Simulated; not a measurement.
Predict the output of the script below (the Python package of the program (0.2.0)).

`run_phonons.py`:
```python
"""Phonons of Cd2TeSe by finite displacements."""

from pathlib import Path

import dft as az
import numpy as np

cell = (
    az.Lattice.of([4.49985, 0.0, 0.0], [0.0, 4.49985, 0.0], [0.0, 0.0, 6.32643])
    .atom("Cd", [0.5, 0.0, 0.76768])
    .atom("Cd", [0.0, 0.5, 0.23232])
    .atom("Te", [0.0, 0.0, 0.5])
    .atom("Se", [0.5, 0.5, 0.0])
)

# the cell itself: zone-centre modes alone
setup = (
    cell.calculation()
    .functional("pbesol")
    .occupations("cold", width=0.01)
    .basis(35 * az.Ry)
    .kpoints(4, 4, 4)
    .phonons("fd", supercell=1)
)
done = setup.run(threads=1, backend="cpu", runs_dir="runs")
folder = Path(done.output_folder) / "results"
ph = done.phonons

for mode, w in enumerate(ph.gamma_omega_inv_cm, start=1):
    print(f"Gamma mode {mode:2d}: {w:8.1f} 1/cm  {w / 33.35641:7.3f} THz")
print(f"{ph.n_members} displaced supercells, sum-rule residual {ph.asr_residual_pre_ev_ang2:.1e} eV/A^2")
optical = np.sort(ph.gamma_omega_inv_cm)
print("imaginary modes at Gamma:", int((optical < -10).sum()), "- highest mode", round(float(optical[-1]), 1), "1/cm")
```

```console
$ python run_phonons.py
Gamma mode  1:      0.0 1/cm    0.000 THz
Gamma mode  2:      0.0 1/cm    0.000 THz
Gamma mode  3:      0.0 1/cm    0.000 THz
Gamma mode  4:     39.6 1/cm    1.187 THz
Gamma mode  5:     39.6 1/cm    1.187 THz
Gamma mode  6:    127.5 1/cm    3.824 THz
Gamma mode  7:    133.6 1/cm    4.005 THz
Gamma mode  8:    139.7 1/cm    4.187 THz
Gamma mode  9:    139.7 1/cm    4.187 THz
Gamma mode 10:    151.5 1/cm    4.542 THz
Gamma mode 11:    156.6 1/cm    4.696 THz
Gamma mode 12:    156.6 1/cm    4.696 THz
4 displaced supercells, sum-rule residual 3.7e-04 eV/A^2
imaginary modes at Gamma: 0 - highest mode 156.6 1/cm
```

The cell isn't relaxed first, so the values belong to this volume. No non-analytic term is added, so at the zone centre the longitudinal optical modes of a polar crystal aren't split off. The structure comes from a database of computed cells and needn't be a stable or known phase. The structure is taken as given and the supercell is small; imaginary modes can come from an unrelaxed or unstable start. Hardware and time: 53 s on 1 thread of Intel(R) Xeon(R) Platinum 8488C (Sapphire Rapids) (shared host), peak memory 0.64 GiB.
